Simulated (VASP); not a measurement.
# TiO (P-62m) in VASP: notebook

One crystal, TiO, is run at these levels: vdW-DF-cx, PBE+TS, BLYP+D3; tasks: density of states, band structure, optical spectrum.

Everything below comes from runs of VASP 6.6.1. Logs are shortened: lines on timing, memory, paths and dates and some standing lists are left out, and cuts for length are marked.

**1. The structure**

It takes space group P-62m (No. 189, hexagonal). Conventional cell: a = 4.989 Å, b = 4.989 Å, c = 2.873 Å, α = 90.00°, β = 90.00°, γ = 120.00°. Ti (site symmetry -62m) is surrounded by 3 O at 1.97 Å. Around Ti (site symmetry -6) lie 6 O at 2.10 Å. Around O (site symmetry m2m) lie 5 Ti at 1.97 to 2.10 Å.

The cell comes from a database or a generator and needn't be the stable form of this composition.

**2. Density of states, vdW-DF-cx (volume scaled by 0.88)**

run.py reads:

```python
from ase.calculators.vasp import Vasp
from ase.dft.dos import DOS
from ase.io import read

atoms = read('TiO.cif', primitive_cell=True, subtrans_included=False)
calc = Vasp(
    directory='calc',
    xc='vdw-df-cx',
    pp='PBE',
    setups='materialsproject',
    prec='Accurate',
    encut=520,
    ediff=1e-06,
    ismear=-5,
    sigma=0.05,
    lreal=False,
    lasph=True,
    nelm=60,
    algo='Fast',
    isif=2,
    lwave=False,
    lcharg=False,
    lmaxmix=4,
    lorbit=11,
    kpts=[6, 6, 9],
    gamma=True,
)
atoms.calc = calc

print('energy (eV):', atoms.get_potential_energy())
print('free energy (eV):', atoms.get_potential_energy(force_consistent=True))
print('forces (eV/A):')
print(atoms.get_forces())
print('stress (eV/A^3, Voigt):', atoms.get_stress())
print('Fermi level (eV):', calc.get_fermi_level())
dos = DOS(calc, width=0.1, window=(-10, 10), npts=301)
print('E - E_F (eV), DOS (1/eV)')
for e, g in zip(dos.get_energies(), dos.get_dos()):
    print(f'{e:8.3f} {g:10.4f}')
```

TiO.cif reads:

```cif
data_TiO
_cell_length_a 4.78096284
_cell_length_b 4.78096284
_cell_length_c 2.75345021
_cell_angle_alpha 90.00000000
_cell_angle_beta 90.00000000
_cell_angle_gamma 120.00000000
_space_group_name_H-M_alt 'P-62m'
_space_group_name_Hall 'P -6 -2'
_space_group_IT_number 189
loop_
_space_group_symop_operation_xyz
'x,y,z'
'-x+y,-x,-z'
'-y,x-y,z'
'x,y,-z'
'-x+y,-x,z'
'-y,x-y,-z'
'y,x,z'
'-x,-x+y,-z'
'x-y,-y,z'
'y,x,-z'
'-x,-x+y,z'
'x-y,-y,-z'
loop_
_atom_site_label
_atom_site_type_symbol
_atom_site_symmetry_multiplicity
_atom_site_Wyckoff_symbol
_atom_site_fract_x
_atom_site_fract_y
_atom_site_fract_z
_atom_site_occupancy
Ti1 Ti 1 a 0.0000000000 0.0000000000 0.0000000000 1
Ti2 Ti 2 d 0.3333333333 0.6666666667 0.5000000000 1
O1 O 3 f 0.0000000000 0.3944407600 0.0000000000 1
```

Potentials or basis: VASP PAW PBE potentials, release 64 (Ti_pv, O).

Launch:

```bash
$ python run.py
```

The log of the run:

```text
<dir> UserWarning: vdW has been enabled, however no location for the vdw_kernel.bindat file has been specified. Set ASE_VASP_VDW environment variable to copy the vdW kernel.
  warnings.warn(
energy (eV): -41.99422545
free energy (eV): -41.99422545
forces (eV/A):
[[ 0.          0.          0.        ]
 [ 0.          0.          0.        ]
 [ 0.          0.          0.        ]
 [-0.26031267  0.45087477  0.        ]
 [ 0.52062534 -0.          0.        ]
 [-0.26031267 -0.45087477  0.        ]]
stress (eV/A^3, Voigt): [-0.22570772 -0.22570772 -0.21373257  0.         -0.         -0.        ]
Fermi level (eV): 10.0820624
E - E_F (eV), DOS (1/eV)
 -10.000     1.7007
  -9.933     2.2888
  -9.867     2.3420
  -9.800     2.2274
  -9.733     2.7267
  -9.667     3.2761
[... 293 lines left out ...]
   9.933     0.0000
  10.000     0.0000
```

Wall time 78 s (1 thread of Intel Xeon 6975P-C (Granite Rapids), shared host); peak memory 0.37 GiB.

What came out:

```
Free energy                                           : -41.9942 eV
Pressure                                              : 35.5 GPa
Largest force                                         : 0.521 eV/Å
Band gap on the k mesh                                : none (metal or under the smearing width)
Valence electrons inside the program's atomic spheres : Ti 9.09, 9.06; O 5.15
```

Forces on the atoms (eV/Å):
```
Ti   0.000  0.000  0.000
Ti   0.000  0.000  0.000
Ti   0.000  0.000  0.000
O   -0.260  0.451  0.000
O    0.521  0.000  0.000
O   -0.260 -0.451  0.000
```

Stress tensor (GPa, compression positive):
```
36.16  0.00  0.00
 0.00 36.16  0.00
 0.00  0.00 34.24
```

States per cell in windows of 1 eV (zero at the Fermi level; states under -8 eV left out):
| from (eV) | total | Ti1_d | Ti2_d | Ti3_d | O4_p | O6_p | O5_p |
| --- | --- | --- | --- | --- | --- | --- | --- |
| -8.0 | 5.23 | 0.18 | 0.36 | 0.36 | 1.04 | 1.04 | 1.04 |
| -7.0 | 4.58 | 0.26 | 0.19 | 0.19 | 1.01 | 1.01 | 1.01 |
| -6.0 | 0.33 | 0.01 | 0.01 | 0.01 | 0.08 | 0.08 | 0.08 |
| -5.0 | 0.00 | 0.00 | 0.00 | 0.00 | 0.00 | 0.00 | 0.00 |
| -4.0 | 0.26 | 0.07 | 0.04 | 0.04 | 0.01 | 0.01 | 0.01 |
| -3.0 | 2.04 | 0.62 | 0.35 | 0.35 | 0.03 | 0.03 | 0.03 |
| -2.0 | 3.04 | 0.66 | 0.68 | 0.68 | 0.05 | 0.05 | 0.05 |
| -1.0 | 0.73 | 0.17 | 0.16 | 0.16 | 0.02 | 0.02 | 0.02 |
| 0.0 | 4.03 | 1.08 | 1.10 | 1.10 | 0.07 | 0.07 | 0.07 |
| 1.0 | 4.19 | 1.18 | 1.13 | 1.13 | 0.09 | 0.09 | 0.09 |
| 2.0 | 0.00 | 0.00 | 0.00 | 0.00 | 0.00 | 0.00 | 0.00 |

Caveat: the PAW data sets were made with another functional, which shifts forces and pressure a little; semilocal functionals often make such compounds metallic where correlation or magnetic order opens a gap, which also shifts bond lengths; tetrahedron occupations give inexact forces and stress in metals.

**3. Band structure, PBE+TS (atoms moved at random, drawn with an rms of 0.02 Å)**

INCAR reads:

```
SYSTEM = TiO
PREC     = Accurate       ! precision mode
ENCUT    = 520            ! plane-wave cutoff, eV
EDIFF    = 1E-6           ! SCF threshold, eV
ISMEAR   = 0              ! smearing method
SIGMA    = 0.05           ! smearing width, eV
LREAL    = .False.        ! projectors in reciprocal space
LASPH    = .True.         ! aspherical terms in the spheres
NELM     = 100            ! most SCF steps
ALGO     = Fast           ! electronic algorithm
ISIF     = 2              ! what is computed and relaxed
LWAVE    = .False.        ! write WAVECAR
LCHARG   = .False.        ! write CHGCAR
LMAXMIX  = 4              ! l up to which the mixer works
GGA      = PE             ! functional
IVDW     = 2              ! dispersion correction
NBANDS   = 33             ! bands
```

KPOINTS reads:

```
Automatic mesh
0
Gamma
  6 6 9
  0 0 0
```

POSCAR reads:

```
TiO
1.0
    4.9890877720      0.0000000000      0.0000000000
   -2.4945438860      4.3206767523      0.0000000000
    0.0000000000      0.0000000000      2.8733134400
Ti O
3 3
Direct
    0.0022120000     -0.0025520000      0.0015670000
    0.3327840000      0.6638710000      0.4999540000
    0.6644190000      0.3308630000      0.5002020000
    0.0034990000      0.3926010000     -0.0001260000
    0.3934980000      0.0012860000      0.0000860000
    0.6085960000      0.6038990000      0.0000600000
```

KPOINTS_OPT reads:

```
path GMKGALHA,LM,KH
10
line-mode
reciprocal
 0.0000000000  0.0000000000  0.0000000000  G
 0.5000000000  0.0000000000  0.0000000000  M

 0.5000000000  0.0000000000  0.0000000000  M
 0.3333333333  0.3333333333  0.0000000000  K

 0.3333333333  0.3333333333  0.0000000000  K
 0.0000000000  0.0000000000  0.0000000000  G

 0.0000000000  0.0000000000  0.0000000000  G
 0.0000000000  0.0000000000  0.5000000000  A

 0.0000000000  0.0000000000  0.5000000000  A
 0.5000000000  0.0000000000  0.5000000000  L

 0.5000000000  0.0000000000  0.5000000000  L
 0.3333333333  0.3333333333  0.5000000000  H

 0.3333333333  0.3333333333  0.5000000000  H
 0.0000000000  0.0000000000  0.5000000000  A

 0.5000000000  0.0000000000  0.5000000000  L
 0.5000000000  0.0000000000  0.0000000000  M

 0.3333333333  0.3333333333  0.0000000000  K
 0.3333333333  0.3333333333  0.5000000000  H
```

Potentials or basis: VASP PAW PBE potentials, release 64 (Ti_pv, O).

Launch:

```bash
$ cat potpaw_PBE.64/Ti_pv/POTCAR potpaw_PBE.64/O/POTCAR > POTCAR
$ mpirun -np 1 vasp_std > vasp.out
```

OUTCAR:

```text
SYSTEM = TiO
   PREC = Accurate
   ENCUT = 520
   EDIFF = 1E-6
   ISMEAR = 0
   LREAL = .False.
   LASPH = .True.
   NELM = 100
   ISIF = 2
   GGA = PE
   IVDW = 2
  IVDW =   2

 ion  position               nearest neighbor table
   1  0.002  0.997  0.002-   5 1.94   6 1.96   4 1.97
   2  0.333  0.664  0.500-   4 2.09   4 2.09   6 2.11   6 2.11   5 2.12   5 2.12   3 2.87   3 2.88
                             3 2.89
   3  0.664  0.331  0.500-   5 2.09   5 2.09   6 2.09   6 2.09   4 2.12   4 2.12   2 2.87   2 2.88
                             2 2.89
   4  0.003  0.393  1.000-   1 1.97   2 2.09   2 2.09   3 2.12   3 2.12
   5  0.393  0.001  0.000-   1 1.94   3 2.09   3 2.09   2 2.12   2 2.12
   6  0.609  0.604  0.000-   1 1.96   3 2.09   3 2.09   2 2.11   2 2.11

  LATTYP: Found a hexagonal cell.
 ALAT       =     4.9890877720
 C/A-ratio  =     0.5759196012

  Lattice vectors:

 A1 = (   4.9890877720,   0.0000000000,   0.0000000000)
 A2 = (  -2.4945438860,   4.3206767523,   0.0000000000)
 A3 = (   0.0000000000,   0.0000000000,   2.8733134400)

Analysis of symmetry for initial positions (statically):
=====================================================================
[... 1054 lines left out ...]
 [... further k-points ...]

------------------------ aborting loop because EDIFF is reached ----------------------------------------

  Hirshfeld charges:
            ion         q(e)
   ------------------------------
      1     Ti       0.29697414
      2     Ti       0.38062346
      3     Ti       0.38172894
      4     O       -0.35260492
      5     O       -0.35348983
      6     O       -0.35323180

  Tkatchenko/Scheffler method for vdW energy calculation

  Number of pair interactions contributing to vdW energy:  177774

  Edisp (eV):   -2.96273

  FORCE on cell =-STRESS in cart. coord.  units (eV):
  Direction    XX          YY          ZZ          XY          YZ          ZX
  --------------------------------------------------------------------------------------
  -------------------------------------------------------------------------------------
  Total      -2.21725    -2.38259    -2.93822     0.08545    -0.00054    -0.00008
  in kB     -57.35470   -61.63166   -76.00455     2.21030    -0.01393    -0.00200
  external pressure =      -65.00 kB  Pullay stress =        0.00 kB

 VOLUME and BASIS-vectors are now :
 -----------------------------------------------------------------------------
  energy-cutoff  :      520.00
  volume of cell :       61.94
      direct lattice vectors                 reciprocal lattice vectors
     4.989087772  0.000000000  0.000000000     0.200437444  0.115722612  0.000000000
    -2.494543886  4.320676752  0.000000000     0.000000000  0.231445224  0.000000000
     0.000000000  0.000000000  2.873313440     0.000000000  0.000000000  0.348030252

 POSITION                                       TOTAL-FORCE (eV/Angst)
 -----------------------------------------------------------------------------------
     -2.47714      4.30965      0.00450        -0.305917      0.070367     -0.038367
      0.00423      2.86837      1.43652         0.063011      0.111023      0.005189
      2.48949      1.42955      1.43724         0.283695      0.070342     -0.007845
     -0.96190      1.69630      2.87295        -0.223008     -0.003057      0.017831
      1.95999      0.00556      0.00025         0.399532     -0.223663      0.011172
      1.52989      2.60925      0.00017        -0.217312     -0.025011      0.012021
 -----------------------------------------------------------------------------------
    total drift:                               -0.000260     -0.000229     -0.000103

  FREE ENERGIE OF THE ION-ELECTRON SYSTEM (eV)
  ---------------------------------------------------
  free  energy   TOTEN  =       -56.5848909097 eV

  energy  without entropy=      -56.5839514629  energy(sigma->0) =      -56.58442119
```

Wall time 4.7 min (1 thread of Intel Xeon 6975P-C (Granite Rapids), shared host); peak memory 0.54 GiB.

What came out:

| Quantity | Value |
| --- | --- |
| Free energy | -56.5849 eV |
| Pressure | -6.5 GPa |
| Largest force | 0.458 eV/Å |
| Band gap along the path | none (metal or under the smearing width) |
| Hirshfeld charges | Ti +0.30, +0.38; O -0.35 e |
| Dispersion energy per atom | -0.494 eV |

Forces on the atoms (eV/Å):
```
Ti  -0.306  0.070 -0.038
Ti   0.063  0.111  0.005
Ti   0.284  0.070 -0.008
O   -0.223 -0.003  0.018
O    0.400 -0.224  0.011
O   -0.217 -0.025  0.012
```

Levels at the corners of the path, in eV from the Fermi level:
| point | band 21 | band 22 | band 23 | band 24 | band 25 | band 26 | band 27 | band 28 |
| --- | --- | --- | --- | --- | --- | --- | --- | --- |
| Γ | -5.49 | -3.41 | -0.85 | -0.82 | -0.78 | 0.30 | 0.34 | 0.76 |
| M | -5.23 | -2.51 | -2.06 | -1.76 | 0.35 | 0.92 | 1.10 | 1.33 |
| M | -5.23 | -2.51 | -2.06 | -1.76 | 0.35 | 0.92 | 1.10 | 1.33 |
| K | -5.57 | -2.44 | -1.85 | -1.81 | 0.44 | 0.97 | 1.00 | 1.03 |
| K | -5.57 | -2.44 | -1.85 | -1.81 | 0.44 | 0.97 | 1.00 | 1.03 |
| Γ | -5.49 | -3.41 | -0.85 | -0.82 | -0.78 | 0.30 | 0.34 | 0.76 |
| Γ | -5.49 | -3.41 | -0.85 | -0.82 | -0.78 | 0.30 | 0.34 | 0.76 |
| A | -5.67 | -1.94 | -1.91 | 0.56 | 1.04 | 1.05 | 1.14 | 1.16 |
| A | -5.67 | -1.94 | -1.91 | 0.56 | 1.04 | 1.05 | 1.14 | 1.16 |
| L | -5.37 | -1.99 | -1.40 | -0.52 | 0.45 | 0.65 | 1.55 | 1.58 |
| L | -5.37 | -1.99 | -1.40 | -0.52 | 0.45 | 0.65 | 1.55 | 1.58 |
| H | -5.63 | -1.46 | -1.42 | -1.40 | 1.23 | 1.24 | 1.37 | 1.42 |
| H | -5.63 | -1.46 | -1.42 | -1.40 | 1.23 | 1.24 | 1.37 | 1.42 |
| A | -5.67 | -1.94 | -1.91 | 0.56 | 1.04 | 1.05 | 1.14 | 1.16 |
| L | -5.37 | -1.99 | -1.40 | -0.52 | 0.45 | 0.65 | 1.55 | 1.58 |
| M | -5.23 | -2.51 | -2.06 | -1.76 | 0.35 | 0.92 | 1.10 | 1.33 |
| K | -5.57 | -2.44 | -1.85 | -1.81 | 0.44 | 0.97 | 1.00 | 1.03 |
| H | -5.63 | -1.46 | -1.42 | -1.40 | 1.23 | 1.24 | 1.37 | 1.42 |

Caveat: atom-pairwise D2, TS and ULG terms overbind metals; semilocal functionals often make such compounds metallic where correlation or magnetic order opens a gap, which also shifts bond lengths; pairwise dispersion overbinds metals, which lowers pressure and volume.

[end of part 1 of 2]
